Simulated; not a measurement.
## SrHg (Pm-3m), phonons: input and output

Level of theory: PBEsol, PAW on the program's default frozen-core files (fitted under PBE), scalar-relativistic.

Cell and atoms were relaxed beforehand by PAW with this functional.

Command line:

```sh
dft run input.yaml --threads 1 --pin off --max-ram 3072MiB --backend cpu --events-out ev --progress --plain --runs-dir out
```

input.yaml:

```yaml
crystal:
  lattice:
    - [3.92156733385, 0.0, 0.0]
    - [0.0, 3.92156733385, 0.0]
    - [0.0, 0.0, 3.92156733385]
  atoms:
    - { symbol: Sr, position: [0.5, 0.5, 0.5] }
    - { symbol: Hg, position: [0.0, 0.0, 0.0] }
kpoints:
  mp_grid: { grid: [10, 10, 10] }
scf:
  occupations: { method: fermi_dirac, width: 0.08 }
hamiltonian:
  xc: pbesol
  pseudopotentials: { kind: paw }
phonons:
  qmesh: [2, 2, 2]
  qpath:
    path:
      - [0.0, 0.0, 0.0]
      - [0.0, 0.5, 0.0]
      - [0.5, 0.5, 0.0]
      - [0.0, 0.0, 0.0]
      - [0.5, 0.5, 0.5]
      - [0.0, 0.5, 0.0]
      - [0.5, 0.5, 0.5]
      - [0.5, 0.5, 0.0]
    npoints: 6
  temperatures: { t_min: 0, t_max: 1000, t_step: 100 }
```

The program printed:

```
Warning: RAYON_NUM_THREADS=1 ignored (pool sized by the plan → 1); use --threads N
Engine: dft, aarch64-unknown-linux-gnu
Pseudopotentials: kind: paw
Pseudopotential: Sr, paw, valence charge 10, recommended cutoff 420 eV (normal), Sr.paw
Pseudopotential: Hg, paw, valence charge 20, recommended cutoff 420 eV (normal), Hg.paw
Functional definition: PBEsol
  exchange = pbesol_x
  correlation = pbesol_c
Crystal: 4 atoms, lattice volume = 120.617 Å³
Basis set: ecut = 420 eV, 2369 PW (Γ), FFT grids on a1, a2, a2+a3, exchange–correlation on 54×80×80 points (8 copies of the dense FFT grid, shifted against one another)
Bands: 37, of which v1, the nominal top of the filled ones, is band 30 counted from 1 (29 counted from 0)
Symmetry: 32 space group operations
k-points: 72 of 500
Non-local potential: Sr, projectors of the file, l = 0: 3, l = 1: 2, l = 2: 2
Non-local potential: Hg, projectors of the file, l = 0: 3, l = 1: 2, l = 2: 2, l = 3: 1
PAW form: soft (Blöchl's): semilocal exchange-correlation on the pseudo side does not see the compensation charge
PAW frozen core: Sr, regenerated for the run's functional, and the local potential with it (the file was generated under x = pbe(κ = 0.804, μ = 0.2195149727645171), c = pbe(β = 0.06672455060314922))
PAW frozen core: Hg, regenerated for the run's functional, and the local potential with it (the file was generated under x = pbe(κ = 0.804, μ = 0.2195149727645171), c = pbe(β = 0.06672455060314922))
PAW one-centre angular grid: Sr, 110 points (default); XC on 64 Gauss nodes
PAW one-centre angular grid: Hg, 590 points (default); XC on 64 Gauss nodes
Initial density: handed on by an earlier stage of this run
Initial wavefunctions: those handed on with the density
Functional: x = pbesol(κ = 0.804, μ = 0.12345679012345678), c = pbesol(β = 0.046)
SCF iter   1: F=—  HF=-34322.805753 eV  |F-HF|=—  |Δ(HF+E_count)|=         —  Δρ=4.85e-8  dr2=2.54e-12  ethr=1.04e-12  ⟨swp⟩=6.9  Hψ=9250  notcnv=0
[... 113 lines left out ...]
  E_vpaw       = -970.093052  (= ΣTr[D̂ρ^β])
  E_aug_tail   = 0.001780  (compensation charges beyond the density's cutoff)
  E_ewald      = -6387.006583
  E_core_change = 0.925997  (= ΣΔE_core)
  E_smearing   = -0.046566  (= −TS)
  E_closure    = 0.000000  (closes the sum)
  Σ components = -34322.805753   (vs F -34322.805753, Δ=0.00e0)
--- Forces (eV/Å), atoms counted from 1 ---
  atom   1  Sr     0.00000000    -0.00000000    -0.00000000
  atom   2  Hg     0.00000000    -0.00000000     0.00000000
  atom   3  Sr     0.00000000    -0.00000000     0.00000000
  atom   4  Hg     0.00000000    -0.00000000     0.00000000
  max |Σ_I F_I| component: 3.79e-29 eV/Å
--- Phonons: 6 displaced members + 3 references (amplitude of the first 0.0025 Å, Σ member SCF iterations 45) ---
  ASR residual: 9.165e-4 → 0.000e0 eV/Å²; symmetrization residual: 1.112e-4 eV/Å²
  largest component of a force at the reference: 2.5e-29 eV/Å
  ASR residual per site (eV/Å²): 6.60e-4 9.17e-4
  Γ frequencies (cm⁻¹): 0.00 0.00 0.00 90.05 90.05 90.05
--- Phonons (by wavevector): 4 wavevectors in 3 supercells ---
  supercell 1 (2 cells, vectors [1, 0, 0], [0, 1, -1], [0, 0, 2] in multiples of the cell's): 2 displaced members by 0.0025 Å; free energy -34322.805753 eV; taken off its force constants: by the sum rule 6.7e-4, by the ...
  symmetry images taken by strict's conditions (phonons.symmetry_images: auto; settled by no image being taken that strict refuses)
  supercell 2 (2 cells, vectors [1, 0, 0], [0, 1, 0], [0, 0, 2] in multiples of the cell's): 2 displaced members by 0.0025 Å; free energy -34322.805753 eV; taken off its force constants: by the sum rule 1.2e-4, by the ...
  symmetry images taken by strict's conditions (phonons.symmetry_images: auto; settled by no image being taken that strict refuses)
  supercell 3 (2 cells, vectors [0, 1, -1], [-1, 1, 0], [0, 0, 2] in multiples of the cell's): 2 displaced members by 0.0025 Å; free energy -34322.805753 eV; taken off its force constants: by the sum rule 9.2e-4, by the ...
  symmetry images taken by strict's conditions (phonons.symmetry_images: auto; settled by no image being taken that strict refuses)
  q = [0.0000, 0.0000, 0.0000] (star 1, supercell 1; hermiticity 0.00e0, symmetrization 2.01e-6): -0.00 -0.00 0.00 90.05 90.05 90.05
  q = [0.0000, 0.0000, -0.5000] (star 3, supercell 2; hermiticity 1.05e-16, symmetrization 1.39e-16): 51.37 51.37 51.65 78.61 78.61 119.11
  q = [0.0000, -0.5000, -0.5000] (star 3, supercell 1; hermiticity 9.73e-17, symmetrization 5.89e-16): 33.68 33.68 49.43 69.23 118.81 118.81
  q = [-0.5000, -0.5000, -0.5000] (star 1, supercell 3; hermiticity 1.07e-16, symmetrization 5.51e-16): 47.30 47.30 47.30 119.91 119.91 119.91
  joined force constants: q→R imaginary residual 1.68e-17
  density of states and harmonic sums: on the 16×16×16 q-mesh, interpolated from the force constants of a 2×2×2 supercell (no non-analytic term)
  largest difference from the sums on the solved wave vectors: F 1.02e-1 eV, S 1.34e-4 and C_V 3.23e-5 eV/K
```

The run converged.

Zone-centre phonons:

Harmonic phonons of a crystal by Kohn-Sham DFT at the given cell, standard atomic masses, acoustic sum rule imposed; negative wavenumbers are unstable modes; optical zone-centre levels upwards with Mulliken labels, activity, and the element with most of the kinetic energy.

- Point group: m-3m

| number | phonon wavenumber (cm⁻¹) | label | infrared | raman | lead element |
| --- | --- | --- | --- | --- | --- |
| 1 | 90 | T1u | yes | no | Sr |

**Harmonic thermodynamics**

Sums over wave vectors interpolated from the q mesh.

* Zero point energy: 13.26 meV/atom

```tsv
temperature (K)	phonon heat capacity (k_B/atom)	phonon entropy (k_B/atom)	phonon free energy (meV/atom)
100	2.715	3.387	-0.72
200	2.923	5.355	-39.26
300	2.965	6.55	-90.9
400	2.98	7.406	-151.2
500	2.987	8.072	-218
600	2.991	8.617	-290
700	2.993	9.078	-366.3
800	2.995	9.478	-446.2
900	2.996	9.83	-529.5
1000	2.997	10.15	-615.6
```

### Phonons on the q mesh

One row a degenerate set, branches counted upwards.

```
Unstable phonons : no
```

| point | q a (r.l.u.) | q b (r.l.u.) | q c (r.l.u.) | branch | phonon wavenumber (cm⁻¹) | degeneracy |
| --- | --- | --- | --- | --- | --- | --- |
| Gamma | 0 | 0 | 0 | 4 | 90 | 3 |
| X | 0.5 | 0 | 0 | 1 | 51.4 | 2 |
| X | 0.5 | 0 | 0 | 3 | 51.6 | 1 |
| X | 0.5 | 0 | 0 | 4 | 78.6 | 2 |
| X | 0.5 | 0 | 0 | 6 | 119.1 | 1 |
| M | 0.5 | 0.5 | 0 | 1 | 33.7 | 2 |
| M | 0.5 | 0.5 | 0 | 3 | 49.4 | 1 |
| M | 0.5 | 0.5 | 0 | 4 | 69.2 | 1 |
| M | 0.5 | 0.5 | 0 | 5 | 118.8 | 2 |
| R | 0.5 | 0.5 | 0.5 | 1 | 47.3 | 3 |
| R | 0.5 | 0.5 | 0.5 | 4 | 119.9 | 3 |

Caveats: frozen-core PAW files fitted under PBE, their cores solved anew for the functional of the run; responses of metals move with mesh and smearing; no spin-orbit coupling on heavy atoms; activity by symmetry alone, a metal screens infrared modes; coarse q mesh.

Time and hardware: 4.4 min on 1 thread of Arm Neoverse V2, with other jobs on the host, peak memory 0.79 GiB.
